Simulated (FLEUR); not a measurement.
Crystal: HoSb.

```
Ho Sb
1.0
     0.00000    3.06500    3.06500
     3.06500    0.00000    3.06500
     3.06500    3.06500    0.00000
Ho Sb
1 1
Direct
  0.00000 0.00000 0.00000
  0.50000 0.50000 0.50000
```

Base run:

```yaml
Program: FLEUR MaX-R8.1 (later development tree)
Functional: LDA
Potentials_or_basis: all-electron
Basis: FLAPW
Kmax: 4.1 1/bohr
k_mesh: 8 × 8 × 8
Occupations: fermi-dirac, width 0.05 eV
Spin: collinear spin, ferromagnetic start
Starting_moments: "[4.0, 0.0] μB"
```

Its results: net moment 3.76 μB per cell; site moments Ho +3.65; Sb +0.04 μB.

Task: The run is repeated on the same cell with these changes: functional from LDA to r2SCAN. What comes out?

Result: Net moment 3.87 μB per cell; site moments Ho +3.76; Sb +0.04 μB.

Caveats: the magnetic or orbital state may not be the lowest; the meta-GGA is that of a development version, with a GGA for the radial functions and cores and without core tails (some runs).

Not every run made on this cell is shown here.

Wall-clock times with 2 atoms in the input: LDA band structure, 4 min on one thread of Arm Neoverse V1; r2SCAN band structure, 5.2 min on one thread of Arm Neoverse V2. Each time covers all that its run computed. The hosts were shared with other jobs.
